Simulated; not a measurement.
## Permittivity against band gap in insulators

Plane-wave DFT, PBE, scalar-relativistic PAW potentials, cutoff 420 eV, no spin-orbit coupling; no spin polarisation. Relaxed crystals; ε∞, Born charges and zone-centre modes by linear response, the static permittivity ε0 as ε∞ plus the sum over polar modes (harmonic, 0 K, means of the diagonal; stability checked at Γ only), gaps on the k mesh. A strong mode gives over 5 % of ε0 − ε∞.

| crystal | k mesh | gap (eV) | ε∞ | largest Born charge (e) | lowest strong polar mode (cm⁻¹) | ε0 |
| --- | --- | --- | --- | --- | --- | --- |
| HfO₂ (P2_1/c) | 6×6×6 | 4.04 | 4.85 | 5.15 | 211 | 19.3 |
| Si₂N₂O (Cmc2_1) | 6×6×6 | 4.91 | 3.38 | 3.34 | 353 | 6.3 |
| SiO₂ (P3_121) | 6×6×4 | 5.68 | 2.43 | 3.40 | 350 | 4.6 |
| CaF₂ (Fm-3m) | 8×8×8 | 7.14 | 2.26 | 2.36 | 228 | 8.7 |
| MgO (Fm-3m) | 10×10×10 | 4.46 | 3.24 | 2.00 | 365 | 11.2 |
| BN (F-43m) | 12×12×12 | 4.46 | 4.61 | 1.91 | 1026 | 7.0 |

The lattice part ε0 − ε∞ is a sum over polar modes of terms that go as (mode charge)²/(Mω² V), with M the moving mass and V the cell volume. Mω² is the mode's spring constant, so weak springs, large Born charges and dense packing raise it. It is largest in HfO₂ (P2_1/c) (14.5), which also has the lowest strong polar mode.

Task: How thick may each film be at an equivalent oxide thickness of 1 nm, and which holds back direct tunnelling best?

Result: A film of permittivity κ = ε0 and thickness t has the capacitance of SiO₂ (κ = 3.9) of thickness t × 3.9/κ, so t = κ/3.9 nm: HfO₂ (P2_1/c) 4.9 nm, Si₂N₂O (Cmc2_1) 1.6 nm, SiO₂ (P3_121) 1.2 nm, CaF₂ (Fm-3m) 2.2 nm, MgO (Fm-3m) 2.9 nm, BN (F-43m) 1.8 nm. The tunnelling current falls as exp(−2t√(2m*Φ)/ħ), so at fixed capacitance the exponent goes as κ√(m*Φ). Band offsets and tunnelling masses weren't computed; with a barrier in proportion to the gap and equal masses the measure is κ√E_g: HfO₂ (P2_1/c) 39, MgO (Fm-3m) 24, CaF₂ (Fm-3m) 23, BN (F-43m) 15, Si₂N₂O (Cmc2_1) 14, SiO₂ (P3_121) 11. By it HfO₂ (P2_1/c) leads, with the highest κ too. A real choice also needs offsets of over 1 eV to both bands of the channel, stability against it, and few traps; Kohn–Sham gaps are too small and ε∞ somewhat too large, and films are often amorphous or of another phase.

Cost: about 93 core-minutes for the runs cited, on Intel Xeon Platinum 8259CL (Skylake/Cascade Lake), AMD EPYC (Zen 3), Intel Xeon 6975P-C (Granite Rapids) and other processors (shared hosts).